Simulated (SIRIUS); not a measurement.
**Au: equation of state with PBE**

Crystal: Au.

```xyz
1
Lattice="0.0000 2.0350 2.0350 2.0350 0.0000 2.0350 2.0350 2.0350 0.0000" Properties=species:S:1:pos:R:3 pbc="T T T"
Au    0.0000    0.0000    0.0000
```

| Property | Result |
| --- | --- |
| Program | SIRIUS 7.10.0 |
| Task | equation of state |
| Functional | PBE |
| Potentials or basis | PseudoDojo 0.4.1 PBE standard (scalar relativistic) |
| Cutoff | 1054 eV |
| Density cutoff | 4214 eV |
| k mesh | 11 × 11 × 11 |
| Occupations | fermi-dirac, width 0.05 eV |
| Spin | no spin polarisation |
| Libxc names | ["XC_GGA_X_PBE", "XC_GGA_C_PBE"] |

- Equilibrium volume: 17.91 Å³/atom (rough: see the caveat)
- Bulk modulus: 143 GPa (rough)

Energy against volume, from the lowest point:
| volume (Å³/atom) | energy (meV/atom) |
| --- | --- |
| 15.843 | 140.36 |
| 16.181 | 93.81 |
| 16.518 | 58.09 |
| 16.855 | 31.91 |
| 17.192 | 14.15 |
| 17.529 | 3.81 |
| 17.866 | 0.00 |

All runs of the series together: 3.9 min on 1 thread of Arm Neoverse V1, on a shared host.

Caveat: the minimum lies near or beyond the end of the volumes run. Spin-orbit coupling is left out, which matters for the levels of Au.
